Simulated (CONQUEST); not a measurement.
The system is HfS2.

```
CELL_PARAMETERS angstrom
3.63966 0.00000 0.00000
0.00000 6.05556 0.00000
0.00000 0.00000 6.30408
ATOMIC_POSITIONS crystal
Hf 0.00000 0.00000 0.00000
Hf 0.50000 0.00000 0.50000
S 0.00000 0.23605 0.66667
S 0.50000 0.23605 0.16667
S 0.00000 0.76395 0.33333
S 0.50000 0.76395 0.83333
```

The cell is a database's computed one.

```yaml
Program: CONQUEST 1.3
Task: single point
Functional: PBE
Potentials_or_basis: PseudoDojo NC PBE, DZP, grid cutoff 120 Ha
k_mesh: 7 × 5 × 4
Occupations: fermi-dirac, width 0.05 eV
Spin: no spin polarisation
```

On this cell: pressure 1.7 GPa; largest force 0.332 eV/Å; band gap on the k mesh 1.07 eV.

The same run follows on a disturbed copy (atoms moved at random, drawn with an rms of 0.05 Å):

```
CELL_PARAMETERS angstrom
3.63966 0.00000 0.00000
0.00000 6.05556 0.00000
0.00000 0.00000 6.30408
ATOMIC_POSITIONS crystal
Hf 0.47462 0.00743 0.49960
Hf 0.97462 0.00743 0.99960
S 0.48328 0.23809 0.16534
S 0.98328 0.23809 0.66534
S 0.49768 0.75579 0.82667
S 0.99768 0.75579 0.32667
```

Q: What does the disturbed cell give?

A: The energy moves by +10.4 meV/atom; pressure 0.2 GPa; largest force 0.962 eV/Å; band gap on the k mesh 1.01 eV.

Forces on the atoms (eV/Å):
```
Hf   0.114 -0.955 -0.026
Hf   0.114 -0.955 -0.026
S    0.058  0.476 -0.075
S    0.058  0.476 -0.075
S   -0.171  0.480  0.102
S   -0.171  0.480  0.102
```

Stress tensor (GPa, compression positive):
```
 0.22  0.70 -0.05
 0.70  0.31 -0.55
-0.05 -0.55  0.15
```

Caveats: the box holds several primitive cells, so bands are folded and the points are those of the box's own zone; spin-orbit coupling is left out, which moves the levels of the heavy elements; an odd mesh through Γ misses points on the zone boundary, where band edges often lie; the basis of atomic orbitals isn't converged, which shifts pressures, moduli and gaps; this functional lacks dispersion, which binds the layers, so the pressure and a relaxed spacing across them are unreliable (some runs).

Time and hardware: of two timed runs behind this (PBE single point), the shorter needed 57 s of wall time and the longer 63 s, on one thread of AMD EPYC 9R14 (Zen 4). Launch command: `Conquest`. The hosts were shared with other jobs, which can slow a run.
